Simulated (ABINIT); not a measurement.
# HfS2 (P-3m1) in ABINIT: single point with PBEsol

Aim: the single point of HfS2 with PBEsol.

Program: ABINIT 10.8.3 (patched build). These are calculated values, not measurements. Logs are shortened: lines on timing, memory, paths and dates and some standing lists are left out, and cuts for length are marked. The log counts tension as positive stress, the text compression.

## Step 1: The crystal as given

The structure is trigonal, space group P-3m1 (No. 164). Conventional cell: a = 3.640 Å, b = 3.640 Å, c = 6.056 Å, α = 90.00°, β = 90.00°, γ = 120.00°. Hf (site symmetry -3m) is surrounded by 6 S at 2.54 Å. S (site symmetry 3m) is surrounded by 3 Hf at 2.54 Å.

The cell is a database's computed one.

## Step 2: Single point, PBEsol

The input, run.abi:

```
pp_dirpath "./"
pseudos "Hf.upf, S.upf"

acell 6.8779684858 6.8779684858 11.4433545989
rprim
     1.0000000000     0.0000000000     0.0000000000
    -0.5000000000     0.8660254038     0.0000000000
     0.0000000000     0.0000000000     1.0000000000
ntypat 2
znucl 72 16
natom 3
typat 1 2 2
xred
     0.0000000000     0.0000000000     0.0000000000
     0.3333333333     0.6666666667     0.2360479500
     0.6666666667     0.3333333333     0.7639520500

ecut 25.0

kptopt 1
ngkpt 6 6 4
nshiftk 1
shiftk 0.0 0.0 0.0

ixc -116133

nband 16
occopt 3
tsmear 0.00183747

nstep 100
tolvrs 1.0e-10

iomode 3
prtwf 0
prtden 0
prteig 0
prtebands 0
enunit 2
```

Potentials or basis: PseudoDojo NC SR PBEsol v0.4.1 standard.

Command:

```console
$ mpirun --bind-to none -np 4 abinit run.abi > log 2>&1
```

run.abo:

```text
.Version 10.8.3 of ABINIT
 Symmetries : space group P-3 m 1 (#164); Bravais hP (primitive hexag.)
================================================================================
 Values of the parameters that define the memory need of the present run
     intxc =       0    ionmov =       0      iscf =       7    lmnmax =       8
     lnmax =       8     mgfft =      54  mpssoang =       4    mqgrid =    3001
     natom =       3  nloc_mem =       1    nspden =       1   nspinor =       1
    nsppol =       1      nsym =      12    n1xccc =    2501    ntypat =       2
    occopt =       3   xclevel =       2
       mpw =        2820          nfft =       55296          nkpt =          24
================================================================================
================================================================================

--------------------------------------------------------------------------------
------------- Echo of variables that govern the present computation ------------
--------------------------------------------------------------------------------
 -outvars: echo values of preprocessed input variables --------
            acell      6.8779684858E+00  6.8779684858E+00  1.1443354599E+01 Bohr
              amu      1.78490000E+02  3.20660000E+01
             ecut      2.50000000E+01 Hartree
           enunit           2
              ixc     -116133
         kptrlatt        6    0    0      0    6    0      0    0    4
          kptrlen      4.12678109E+01
            natom           3
            nband          16
            ngfft          32      32      54
             nkpt          24
            nstep         100
             nsym          12
           ntypat           2
           occopt           3
           prtden           0
        prtebands           0
           prteig           0
            prtwf           0
            rprim      1.0000000000E+00  0.0000000000E+00  0.0000000000E+00
                      -5.0000000000E-01  8.6602540380E-01  0.0000000000E+00
                       0.0000000000E+00  0.0000000000E+00  1.0000000000E+00
          spgroup         164
           tolvrs      1.00000000E-10
           tsmear      1.83747000E-03 Hartree
            typat      1  2  2
           xangst      0.0000000000E+00  0.0000000000E+00  0.0000000000E+00
                       1.0173469168E-16  2.1013610927E+00  1.4294031062E+00
                       1.8198320888E+00  1.0506805463E+00  4.6261593597E+00
            xcart      0.0000000000E+00  0.0000000000E+00  0.0000000000E+00
                       1.9225070478E-16  3.9709969568E+00  2.7011803942E+00
                       3.4389842429E+00  1.9854984784E+00  8.7421742047E+00
             xred      0.0000000000E+00  0.0000000000E+00  0.0000000000E+00
                       3.3333333333E-01  6.6666666667E-01  2.3604795000E-01
                       6.6666666667E-01  3.3333333333E-01  7.6395205000E-01
            znucl       72.00000   16.00000

================================================================================

 chkinp: Checking input parameters for consistency.

================================================================================
== DATASET  1 ==================================================================

--- !DatasetInfo
iteration_state: {dtset: 1, }
dimensions: {natom: 3, nkpt: 24, mband: 16, nsppol: 1, nspinor: 1, nspden: 1, mpw: 2820, }
cutoff_energies: {ecut:  25.0, pawecutdg:  -1.0, }
electrons: {nelect:   2.40000000E+01, charge:   0.00000000E+00, occopt:   3.00000000E+00, tsmear:   1.83747000E-03, }
meta: {optdriver: 0, ionmov: 0, optcell: 0, iscf: 7, paral_kgb: 0, }
...

 Real(R)+Recip(G) space primitive vectors, cartesian coordinates (Bohr,Bohr^-1):
 R(1)=  6.8779685  0.0000000  0.0000000  G(1)=  0.1453918  0.0839420  0.0000000
 R(2)= -3.4389842  5.9564954  0.0000000  G(2)=  0.0000000  0.1678840  0.0000000
 R(3)=  0.0000000  0.0000000 11.4433546  G(3)=  0.0000000  0.0000000  0.0873870
 Unit cell volume ucvol=  4.6881808E+02 bohr^3
 Angles (23,13,12)=  9.00000000E+01  9.00000000E+01  1.20000000E+02 degrees

 getcut: wavevector=  0.0000  0.0000  0.0000  ngfft=  32  32  54
         ecut(hartree)=     25.000   => boxcut(ratio)=   2.06707

--- Pseudopotential description ------------------------------------------------
- pspini: atom type   1  psp file is ./Hf.upf
12 -116133 3 -1 1656                          pspcod,pspxc,lmax,lloc,mmax
     nproj     2     2     2     2

- pspini: atom type   2  psp file is ./S.upf
12 -116133 2 -1 1146                          pspcod,pspxc,lmax,lloc,mmax
     nproj     2     2     2     0

   9.46262911E+02                                ecore*ucvol(ha*bohr**3)
--------------------------------------------------------------------------------

================================================================================

--- !BeginCycle
iteration_state: {dtset: 1, }
solver: {iscf: 7, nstep: 100, nline: 4, wfoptalg: 0, }
tolerances: {tolvrs: 1.00E-10, }
...

     iter   Etot(hartree)      deltaE(h)  residm     vres2
 ETOT  1  -78.520390190486    -7.852E+01 6.096E-02 1.527E+02
 ETOT  2  -78.560942293972    -4.055E-02 1.097E-02 1.565E+02
 ETOT  3  -78.590052840995    -2.911E-02 2.155E-03 9.451E-01
 ETOT  4  -78.590237911317    -1.851E-04 1.930E-03 9.927E-02
 ETOT  5  -78.590247324939    -9.414E-06 2.169E-03 7.653E-03
 ETOT  6  -78.590247748779    -4.238E-07 1.783E-03 1.421E-03
 ETOT  7  -78.590247849369    -1.006E-07 1.641E-03 1.130E-05
 ETOT  8  -78.590247849935    -5.663E-10 9.226E-04 5.242E-07
 ETOT  9  -78.590247849971    -3.584E-11 7.523E-04 1.311E-08
 ETOT 10  -78.590247849972    -6.111E-13 3.517E-04 3.271E-10
 ETOT 11  -78.590247849972     4.263E-14 2.747E-04 9.788E-12

 At SCF step   11       vres2   =  9.79E-12 < tolvrs=  1.00E-10 =>converged.

 Cartesian components of stress tensor (hartree/bohr^3)
  sigma(1 1)=  7.56827275E-05  sigma(3 2)=  0.00000000E+00
  sigma(2 2)=  7.56827273E-05  sigma(3 1)=  0.00000000E+00
  sigma(3 3)=  2.60378886E-05  sigma(2 1)=  0.00000000E+00

--- !ResultsGS
iteration_state: {dtset: 1, }
comment   : Summary of ground state results
lattice_vectors:
- [  6.8779685,   0.0000000,   0.0000000, ]
- [ -3.4389842,   5.9564954,   0.0000000, ]
- [  0.0000000,   0.0000000,  11.4433546, ]
lattice_lengths: [   6.87797,    6.87797,   11.44335, ]
lattice_angles: [ 90.000,  90.000, 120.000, ] # degrees, (23, 13, 12)
lattice_volume:   4.6881808E+02
convergence: {deltae:  4.263E-14, res2:  9.788E-12, residm:  2.747E-04, diffor: null, }
etotal    :  -7.85902478E+01
entropy   :   0.00000000E+00
fermie    :   1.80544299E-01
cartesian_stress_tensor: # hartree/bohr^3
- [  7.56827275E-05,   0.00000000E+00,   0.00000000E+00, ]
- [  0.00000000E+00,   7.56827273E-05,   0.00000000E+00, ]
- [  0.00000000E+00,   0.00000000E+00,   2.60378886E-05, ]
pressure_GPa:  -1.7398E+00
xred      :
- [  0.0000E+00,   0.0000E+00,   0.0000E+00, Hf]
- [  3.3333E-01,   6.6667E-01,   2.3605E-01,  S]
- [  6.6667E-01,   3.3333E-01,   7.6395E-01,  S]
cartesian_forces: # hartree/bohr
- [  1.04396920E-28,   1.80820770E-28,  -0.00000000E+00, ]
- [  1.04396920E-28,   1.80820770E-28,  -9.80896389E-04, ]
- [ -2.08793840E-28,  -3.61641539E-28,   9.80896389E-04, ]
force_length_stats: {min:   2.08793840E-28, max:   9.80896389E-04, mean:   6.53930926E-04, }
...

 Integrated electronic density in atomic spheres:
 ------------------------------------------------
 Atom  Sphere_radius  Integrated_density
    1        2.00000          8.33058225
    2        2.00000          3.93652125
    3        2.00000          3.93652125
================================================================================

 ----iterations are completed or convergence reached----

 Mean square residual over all n,k,spin=   13.909E-07; max=  27.469E-05
 reduced coordinates (array xred) for    3 atoms
       0.000000000000      0.000000000000      0.000000000000
       0.333333333333      0.666666666667      0.236047950000
       0.666666666667      0.333333333333      0.763952050000
 rms dE/dt=  5.2914E-03; max dE/dt=  1.1225E-02; dE/dt below (all hartree)
    1       0.000000000000      0.000000000000      0.000000000000
    2       0.000000000000      0.000000000000      0.011224745210
    3       0.000000000000      0.000000000000     -0.011224745210

 cartesian coordinates (angstrom) at end:
    1      0.00000000000000     0.00000000000000     0.00000000000000
    2      0.00000000000000     2.10136109269176     1.42940310617541
    3      1.81983208876259     1.05068054634588     4.62615935973634

 cartesian forces (hartree/bohr) at end:
    1      0.00000000000000     0.00000000000000    -0.00000000000000
    2      0.00000000000000     0.00000000000000    -0.00098089638949
    3     -0.00000000000000    -0.00000000000000     0.00098089638949
 frms,max,avg= 4.6239899E-04 9.8089639E-04   0.000E+00  0.000E+00  0.000E+00 h/b

 cartesian forces (eV/Angstrom) at end:
    1      0.00000000000000     0.00000000000000    -0.00000000000000
    2      0.00000000000000     0.00000000000000    -0.05043972036208
    3     -0.00000000000000    -0.00000000000000     0.05043972036208
 frms,max,avg= 2.3777512E-02 5.0439720E-02   0.000E+00  0.000E+00  0.000E+00 e/A
 length scales=  6.877968485800  6.877968485800 11.443354598900 bohr
              =  3.639664177525  3.639664177525  6.055562465912 angstroms
 Fermi (or HOMO) energy (hartree) =   0.18054   Average Vxc (hartree)=  -0.36073
 Eigenvalues (hartree) for nkpt=  24  k points:
 kpt#   1, nband= 16, wtk=  0.00694, kpt=  0.0000  0.0000  0.0000 (reduced coord)
  -2.11720   -0.96523   -0.96116   -0.96116   -0.31764   -0.25594   -0.00891    0.05826
   0.05826    0.15763    0.15886    0.15886    0.23219    0.23219    0.25704    0.35631
      occupation numbers for kpt#   1
   2.00000    2.00000    2.00000    2.00000    2.00000    2.00000    2.00000    2.00000
   2.00000    1.99999    1.99999    1.99999    0.00000    0.00000    0.00000    0.00000
 prteigrs : prtvol=0 or 1, do not print more k-points.

 Fermi (or HOMO) energy (eV) =   4.91286   Average Vxc (eV)=  -9.81593
 Eigenvalues (   eV  ) for nkpt=  24  k points:
 kpt#   1, nband= 16, wtk=  0.00694, kpt=  0.0000  0.0000  0.0000 (reduced coord)
 -57.61204  -26.26520  -26.15447  -26.15447   -8.64350   -6.96447   -0.24234    1.58522
   1.58522    4.28923    4.32283    4.32283    6.31815    6.31815    6.99429    9.69576
 prteigrs : prtvol=0 or 1, do not print more k-points.

--- !EnergyTerms
iteration_state     : {dtset: 1, }
comment             : Components of total free energy in Hartree
kinetic             :  2.20748163979274E+01
hartree             :  1.85127405686338E+01
xc                  : -2.04506335265231E+01
Ewald energy        : -4.65583702363264E+01
psp_core            :  2.01840106982636E+00
local_psp           : -5.98961174788378E+01
non_local_psp       :  5.70891539945962E+00
internal            : -7.85902478058401E+01
'-kT*entropy'       : -4.41316983264881E-08
total_energy        : -7.85902478499718E+01
total_energy_eV     : -2.13854958941296E+03
band_energy         : -1.02599315289356E+01
...

 Cartesian components of stress tensor (hartree/bohr^3)
  sigma(1 1)=  7.56827275E-05  sigma(3 2)=  0.00000000E+00
  sigma(2 2)=  7.56827273E-05  sigma(3 1)=  0.00000000E+00
  sigma(3 3)=  2.60378886E-05  sigma(2 1)=  0.00000000E+00

-Cartesian components of stress tensor (GPa)         [Pressure= -1.7398E+00 GPa]
- sigma(1 1)=  2.22666272E+00  sigma(3 2)=  0.00000000E+00
- sigma(2 2)=  2.22666271E+00  sigma(3 1)=  0.00000000E+00
- sigma(3 3)=  7.66061131E-01  sigma(2 1)=  0.00000000E+00

== END DATASET(S) ==============================================================
================================================================================

 -outvars: echo values of variables after computation  --------
            acell      6.8779684858E+00  6.8779684858E+00  1.1443354599E+01 Bohr
           etotal     -7.8590247850E+01
            fcart      1.0439692006E-28  1.8082076969E-28 -0.0000000000E+00
                       1.0439692006E-28  1.8082076969E-28 -9.8089638949E-04
                      -2.0879384012E-28 -3.6164153938E-28  9.8089638949E-04
            rprim      1.0000000000E+00  0.0000000000E+00  0.0000000000E+00
                      -5.0000000000E-01  8.6602540380E-01  0.0000000000E+00
                       0.0000000000E+00  0.0000000000E+00  1.0000000000E+00
           strten      7.5682727484E-05  7.5682727327E-05  2.6037888618E-05
                       0.0000000000E+00  0.0000000000E+00  0.0000000000E+00
           xangst      0.0000000000E+00  0.0000000000E+00  0.0000000000E+00
                       1.0173469168E-16  2.1013610927E+00  1.4294031062E+00
                       1.8198320888E+00  1.0506805463E+00  4.6261593597E+00
             xred      0.0000000000E+00  0.0000000000E+00  0.0000000000E+00
                       3.3333333333E-01  6.6666666667E-01  2.3604795000E-01
                       6.6666666667E-01  3.3333333333E-01  7.6395205000E-01
 Calculation completed.
```

Wall time 11 s (4 MPI ranks of Intel Xeon Platinum 8488C (Sapphire Rapids), shared host); peak memory 0.28 GiB.

What came out:

- Free energy: -2138.5496 eV
- Pressure: -1.7 GPa
- Largest force: 0.050 eV/Å
- Band gap on the k mesh: 1.14 eV, indirect (least direct gap 1.92 eV)
- Valence electrons inside the program's atomic spheres: Hf 8.33; S 3.94

Forces in eV/Å, atoms in the order of the input:
```
Hf   0.000  0.000  0.000
S    0.000  0.000 -0.050
S    0.000  0.000  0.050
```

Levels at points of the mesh, in eV from the valence-band top:
| k point | band 8 | band 9 | band 10 | band 11 | band 12 | band 13 | band 14 | band 15 | band 16 |
| --- | --- | --- | --- | --- | --- | --- | --- | --- | --- |
| (0.00, 0.00, 0.00) | -2.74 | -2.74 | -0.03 | 0.00 | 0.00 | 2.00 | 2.00 | 2.67 | 5.37 |
| (0.50, 0.00, 0.00) | -2.84 | -2.42 | -2.39 | -1.74 | -1.21 | 1.29 | 4.04 | 4.05 | 6.31 |
| (0.00, 0.00, 0.50) | -2.71 | -2.71 | -1.61 | -0.09 | -0.09 | 1.96 | 1.96 | 2.92 | 5.91 |
| (0.50, 0.00, 0.50) | -3.32 | -2.53 | -2.26 | -1.03 | -0.88 | 1.14 | 4.03 | 4.08 | 5.74 |

Caveat: the cutoff is short for stress, so the pressure is rough; spin-orbit coupling is left out, which moves the levels of the heavy elements; this functional lacks dispersion, which binds the layers, so the pressure and a relaxed spacing across them are unreliable.
